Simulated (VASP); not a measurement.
# ZrO2 (Cubic zirconia) in VASP: single point with PBE

Aim: the single point of ZrO2 (Cubic zirconia) with PBE.

Program: VASP 6.6.1. These are calculated values, not measurements. Logs are shortened: lines on timing, memory, paths and dates and some standing lists are left out, and cuts for length are marked.

### Step 1. Starting point

The cell holds a slab with vacuum, 9 atoms: a = 3.585 Å, b = 3.585 Å, c = 24.050 Å, α = 90.00°, β = 90.00°, γ = 60.00°.

### Step 2. Single point, PBE

The input, INCAR:

```
SYSTEM = ZrO2
PREC     = Accurate       ! precision mode
ENCUT    = 520            ! plane-wave cutoff, eV
EDIFF    = 1E-7           ! SCF threshold, eV
ISMEAR   = -1             ! smearing method
SIGMA    = 0.1            ! smearing width, eV
LREAL    = .False.        ! projectors in reciprocal space
LASPH    = .True.         ! aspherical terms in the spheres
NELM     = 100            ! most SCF steps
ALGO     = Fast           ! electronic algorithm
ISIF     = 2              ! what is computed and relaxed
LWAVE    = .False.        ! write WAVECAR
LCHARG   = .False.        ! write CHGCAR
LDIPOL   = .True.       
IDIPOL   = 3            
DIPOL    = 0.5 0.5 0.495
GGA      = PE             ! functional
NBANDS   = 46             ! bands
```

The input, KPOINTS:

```
regular mesh
0
Gamma
  5 5 1
  0 0 0
```

The input, POSCAR:

```
ZrO2
1.0
    3.5850310000      0.0000000000      0.0000000000
    1.7925155000      3.1047279194      0.0000000000
    0.0000000000      0.0000000000     24.0497052736
Zr O
3 6
Direct
    0.0000000000      0.0000000000      0.3326444091
    0.6666666667      0.6666666667      0.4543575661
    0.3333333333      0.3333333333      0.5760707231
    1.0000000000      0.0000000000      0.4239292769
    0.6666666667      0.6666666667      0.3630726984
    0.6666666667      0.6666666667      0.5456424339
    0.3333333333      0.3333333333      0.4847858554
    0.3333333333      0.3333333333      0.6673555909
    1.0000000000      1.0000000000      0.6064990124
```

Potentials or basis: VASP PAW PBE potentials, release 64 (Zr_sv, O).

Launch:

```bash
$ cat potpaw_PBE.64/Zr_sv/POTCAR potpaw_PBE.64/O/POTCAR > POTCAR
$ mpirun -np 1 vasp_std > vasp.out
```

OUTCAR:

```text
SYSTEM = ZrO2
   PREC = Accurate
   ENCUT = 520
   EDIFF = 1E-7
   ISMEAR = -1
   LREAL = .False.
   LASPH = .True.
   NELM = 100
   ISIF = 2
   GGA = PE

 ion  position               nearest neighbor table
   1  0.000  0.000  0.333-   5 2.20   5 2.20   5 2.20   4 2.20   2 3.59   2 3.59   2 3.59
   2  0.667  0.667  0.454-   5 2.20   4 2.20   4 2.20   4 2.20   7 2.20   7 2.20   7 2.20   6 2.20
                             3 3.59   1 3.59   3 3.59   1 3.59   1 3.59   3 3.59
   3  0.333  0.333  0.576-   7 2.20   6 2.20   6 2.20   6 2.20   9 2.20   9 2.20   9 2.20   8 2.20
                             2 3.59   2 3.59   2 3.59
   4  0.000  0.000  0.424-   2 2.20   2 2.20   2 2.20   1 2.20
   5  0.667  0.667  0.363-   2 2.20   1 2.20   1 2.20   1 2.20
   6  0.667  0.667  0.546-   3 2.20   3 2.20   3 2.20   2 2.20
   7  0.333  0.333  0.485-   3 2.20   2 2.20   2 2.20   2 2.20
   8  0.333  0.333  0.667-   3 2.20
   9  0.000  0.000  0.606-   3 2.20   3 2.20   3 2.20

  LATTYP: Found a hexagonal cell.
 ALAT       =     3.5850310000
 C/A-ratio  =     6.7083674516

  Lattice vectors:

 A1 = (  -1.7925155000,  -3.1047279194,   0.0000000000)
 A2 = (   3.5850310000,   0.0000000000,   0.0000000000)
 A3 = (   0.0000000000,   0.0000000000,  24.0497052736)

Analysis of symmetry for initial positions (statically):
=====================================================================
 Subroutine PRICEL returns:
 Original cell was already a primitive cell.

 Routine SETGRP: Setting up the symmetry group for a
 hexagonal supercell.

 Subroutine GETGRP returns: Found  6 space group operations
 (whereof  6 operations were pure point group operations)
 out of a pool of 24 trial point group operations.

The static configuration has the point symmetry C_3v.

Analysis of symmetry for dynamics (positions and initial velocities):
=====================================================================
 Subroutine PRICEL returns:
 Original cell was already a primitive cell.

 Routine SETGRP: Setting up the symmetry group for a
 hexagonal supercell.

 Subroutine GETGRP returns: Found  6 space group operations
 (whereof  6 operations were pure point group operations)
 out of a pool of 24 trial point group operations.

The dynamic configuration has the point symmetry C_3v.

 Subroutine INISYM returns: Found  6 space group operations
 (whereof  6 operations are pure point group operations),
 and found     1 'primitive' translations

----------------------------------------------------------------------------------------

                                     Primitive cell

  volume of cell :     267.6863

  direct lattice vectors                    reciprocal lattice vectors
     3.585031000  0.000000000  0.000000000     0.278937616 -0.161044708  0.000000000
     1.792515500  3.104727919  0.000000000     0.000000000  0.322089415  0.000000000
     0.000000000  0.000000000 24.049705274     0.000000000  0.000000000  0.041580551

  length of vectors
     3.585031000  3.585031000 24.049705274     0.322089415  0.322089415  0.041580551

  position of ions in fractional coordinates (direct lattice)
     0.000000000  0.000000000  0.332644409
     0.666666667  0.666666667  0.454357566
     0.333333333  0.333333333  0.576070723
     0.000000000  0.000000000  0.423929277
     0.666666667  0.666666667  0.363072698
     0.666666667  0.666666667  0.545642434
     0.333333333  0.333333333  0.484785855
     0.333333333  0.333333333  0.667355591
     0.000000000  0.000000000  0.606499012

  ion indices of the primitive-cell ions
   primitive index   ion index
                 1           1
                 2           2
                 3           3
                 4           4
                 5           5
                 6           6
                 7           7
                 8           8
                 9           9

----------------------------------------------------------------------------------------

 KPOINTS: regular mesh

Automatic generation of k-mesh.
 Grid dimensions read from file:
 generate k-points for:    5    5    1

 Generating k-lattice:

  Cartesian coordinates                     Fractional coordinates (reciprocal lattice)
     0.055787523 -0.032208942  0.000000000     0.200000000  0.000000000  0.000000000
     0.000000000  0.064417883  0.000000000     0.000000000  0.200000000  0.000000000
     0.000000000  0.000000000  0.041580551     0.000000000  0.000000000  1.000000000

  Length of vectors
     0.064417883  0.064417883  0.041580551

  Shift w.r.t. Gamma in fractional coordinates (k-lattice)
     0.000000000  0.000000000  0.000000000

 Subroutine IBZKPT returns following result:
 ===========================================

 Found      5 irreducible k-points:

 Following reciprocal coordinates:
            Coordinates               Weight
  0.000000  0.000000  0.000000      1.000000
  0.200000 -0.000000  0.000000      6.000000
  0.400000  0.000000  0.000000      6.000000
  0.400000  0.200000  0.000000      6.000000
 -0.400000  0.200000  0.000000      6.000000
   k-points           NKPTS =      5   k-points in BZ     NKDIM =      5   number of bands    NBANDS=     46
   number of dos      NEDOS =    301   number of ions     NIONS =      9
   total plane-waves  NPLWV = 141120
   dimension x,y,z NGX =    28 NGY =   28 NGZ =  180
   dimension x,y,z NGXF=    56 NGYF=   56 NGZF=  360
   ions per type =               3   6
   NGX,Y,Z   is equivalent  to a cutoff of  12.98, 12.98, 12.44 a.u.
   NGXF,Y,Z  is equivalent  to a cutoff of  25.97, 25.97, 24.89 a.u.
 SYSTEM =  ZrO2
   PREC   = accura    normal or accurate (medium, high low for compatibility)
   ISTART =      0    job   : 0-new  1-cont  2-samecut
   ICHARG =      2    charge: 1-file 2-atom 10-const
   ISPIN  =      1    spin polarized calculation?
   LNONCOLLINEAR =      F non collinear calculations
   LSORBIT =      F    spin-orbit coupling
   LASPH  =      T    aspherical Exc in radial PAW
   ENCUT  =  520.0 eV  38.22 Ry    6.18 a.u.   6.67  6.67 44.72*2*pi/ulx,y,z
   NELM   =    100;   NELMIN=  2; NELMDL= -5     # of ELM steps
   EDIFF  = 0.1E-06   stopping-criterion for ELM
[... 8 lines left out ...]
   TEBEG  =    0.0;   TEEND  =   0.0 temperature during run
   PSTRESS=    0.0 pullay stress
   NELECT =      72.0000    total number of electrons
   NUPDOWN=      -1.0000    fix difference up-down
   EMIN   =  10.00;   EMAX   =-10.00  energy-range for DOS
   EFERMI =   0.00;   METHOD = LEGACY
   ISMEAR =    -1;   SIGMA  =   0.10  broadening in eV -4-tet -1-fermi 0-gaus
   EFERMI_NEDOS =   21; number of points for ismear=-14 and -15
   IALGO  =     68    algorithm
   IMIX   =      4    mixing-type and parameters
     AMIX     =   0.40;   BMIX     =  1.00
     AMIX_MAG =   1.60;   BMIX_MAG =  1.00
  volume/ion in A,a.u.               =      29.74       200.72
  Fermi-wavevector in a.u.,A,eV,Ry     =   1.056761  1.996989 15.194232  1.116745
  Thomas-Fermi vector in A             =   2.192009
   LORBIT       =      0    0 simple, 1 ext, 2 COOP (PROOUT), +10 PAW based schemes
   GGA     = PE    functional components
   LHFCALC =     F    Hartree Fock is set to
   AEXX    =    0.0000 exact exchange contribution
   IVDW    =     0    specifies the selected vdW correction
   LEPSILON=     F    determine dielectric tensor
   LRPA    =     F    only Hartree local field effects (RPA)
 non-spin polarized calculation
 RMM-DIIS sequential band-by-band and
  energy-cutoff  :      520.00
  volume of cell :      267.69
 maximum number of plane-waves:      7253
   NGX = 13   NGY = 13   NGZ = 89

 dipolmoment           0.000000      0.000000     -0.329317 electrons x Angstroem

 number of electron      72.0000012 magnetization

 dipolmoment           0.000000      0.000000      0.292780 electrons x Angstroem

 Free energy of the ion-electron system (eV)
  ---------------------------------------------------
  ext. energy  EPLUGINS =         0.00000000
  ---------------------------------------------------
  free energy    TOTEN  =       -75.69578461 eV

  energy without entropy =      -75.39070283  energy(sigma->0) =      -75.54324372

 E-fermi :  -1.1712     XC(G=0):  -5.2983

 val. band max:       -1.2195337040   @ k =   0.4000   0.0000   0.0000
 cond. band min:      -1.1514131885   @ k =   0.2000  -0.0000   0.0000
 fundamental gap:      0.0681205155
 Fermi energy:        -1.1712314605

 k-point     1 :       0.0000    0.0000    0.0000
  band No.  band energies     occupation
      1     -51.7440      2.00000
      2     -51.0814      2.00000
      3     -49.4251      2.00000
      4     -29.9712      2.00000
      5     -29.5653      2.00000
      6     -29.5653      2.00000
[... 38 lines left out ...]
     45       4.5274      0.00000
     46       8.4606      0.00000

 k-point     2 :       0.2000   -0.0000    0.0000
  band No.  band energies     occupation
      1     -51.7346      2.00000
      2     -51.0700      2.00000
      3     -49.4135      2.00000
      4     -29.9543      2.00000
      5     -29.7110      2.00000
      6     -29.5913      2.00000
[... 38 lines left out ...]
     45       2.8596      0.00000
     46       5.5285      0.00000

 k-point     3 :       0.4000    0.0000    0.0000
  band No.  band energies     occupation
      1     -51.7193      2.00000
      2     -51.0514      2.00000
      3     -49.3946      2.00000
      4     -29.9966      2.00000
      5     -29.8757      2.00000
      6     -29.6329      2.00000
[... 38 lines left out ...]
     45       3.0063      0.00000
     46       3.2000      0.00000

 k-point     4 :       0.4000    0.2000    0.0000
  band No.  band energies     occupation
      1     -51.7223      2.00000
      2     -51.0549      2.00000
      3     -49.3982      2.00000
      4     -29.9578      2.00000
      5     -29.8380      2.00000
      6     -29.6591      2.00000
[... 38 lines left out ...]
     45       2.9648      0.00000
     46       4.0476      0.00000

 k-point     5 :      -0.4000    0.2000    0.0000
  band No.  band energies     occupation
      1     -51.7146      2.00000
      2     -51.0456      2.00000
      3     -49.3888      2.00000
      4     -29.9906      2.00000
      5     -29.8732      2.00000
      6     -29.7140      2.00000
[... 38 lines left out ...]
     45       3.4113      0.00000
     46       4.4459      0.00000

------------------------ aborting loop because EDIFF is reached ----------------------------------------

 vacuum level on the upper side and lower side of the slab       (xc-potential included)         2.320        -2.334

  FORCE on cell =-STRESS in cart. coord.  units (eV):
  Direction    XX          YY          ZZ          XY          YZ          ZX
  --------------------------------------------------------------------------------------
  -------------------------------------------------------------------------------------
  Total        0.5360070      0.5360070     -1.8344542      0.0000000      0.0000000      0.0000000
  in kB        3.2081511      3.2081511    -10.9797191      0.0000000      0.0000000      0.0000000
  external PRESSURE =      -1.5211390 kB  Pullay stress =       0.0000000 kB

 VOLUME and BASIS-vectors are now :
 -----------------------------------------------------------------------------
  energy-cutoff  :      520.00
  volume of cell :      267.69
      direct lattice vectors                 reciprocal lattice vectors
     3.585031000  0.000000000  0.000000000     0.278937616 -0.161044708  0.000000000
     1.792515500  3.104727919  0.000000000     0.000000000  0.322089415  0.000000000
     0.000000000  0.000000000 24.049705274     0.000000000  0.000000000  0.041580551

 POSITION                                       TOTAL-FORCE (eV/Angst)
 -----------------------------------------------------------------------------------
      0.00000      0.00000      8.00000        -0.000000     -0.000000      2.247406
      3.58503      2.06982     10.92717        -0.000000     -0.000000      2.828447
      1.79252      1.03491     13.85433         0.000000      0.000000      4.236055
      0.00000      0.00000     10.19537        -0.000000     -0.000000     -1.662969
      3.58503      2.06982      8.73179         0.000000     -0.000000     -2.508438
      3.58503      2.06982     13.12254        -0.000000     -0.000000     -1.512584
      1.79252      1.03491     11.65896         0.000000      0.000000     -1.491650
      1.79252      1.03491     16.04971        -0.000000     -0.000000     -1.373046
      0.00000      0.00000     14.58612        -0.000000     -0.000000     -0.763220
 -----------------------------------------------------------------------------------
    total drift:                                0.000000      0.000000     -0.002221

  FREE ENERGIE OF THE ION-ELECTRON SYSTEM (eV)
  ---------------------------------------------------
  free  energy   TOTEN  =       -75.6957846107 eV

  energy  without entropy=      -75.3907028291  energy(sigma->0) =      -75.54324372

 vacuum level on the upper side and lower side of the slab         8.188         3.428
```

Wall time 7 min (1 thread of AMD EPYC 9R45 (Zen 5), shared host); peak memory 0.34 GiB.

Results:

* Free energy: -75.6958 eV
* Largest force: 4.236 eV/Å
* Band gap on the k mesh: none (metal or under the smearing width)

Forces in eV/Å, atoms in the order of the input:
```
Zr   0.000  0.000  2.247
Zr   0.000  0.000  2.828
Zr   0.000  0.000  4.236
O    0.000  0.000 -1.663
O    0.000  0.000 -2.508
O    0.000  0.000 -1.513
O    0.000  0.000 -1.492
O    0.000  0.000 -1.373
O    0.000  0.000 -0.763
```

Levels at points of the mesh, in eV from the Fermi level:
```csv
k point,band 33,band 34,band 35,band 36,band 37,band 38,band 39,band 40
"(0.00, 0.00, 0.00)",-1.58,-0.62,-0.44,-0.22,-0.22,1.17,1.19,1.19
```

Caveat: the k mesh is coarse (spacing up to 0.40 Å⁻¹), so the values aren't converged.
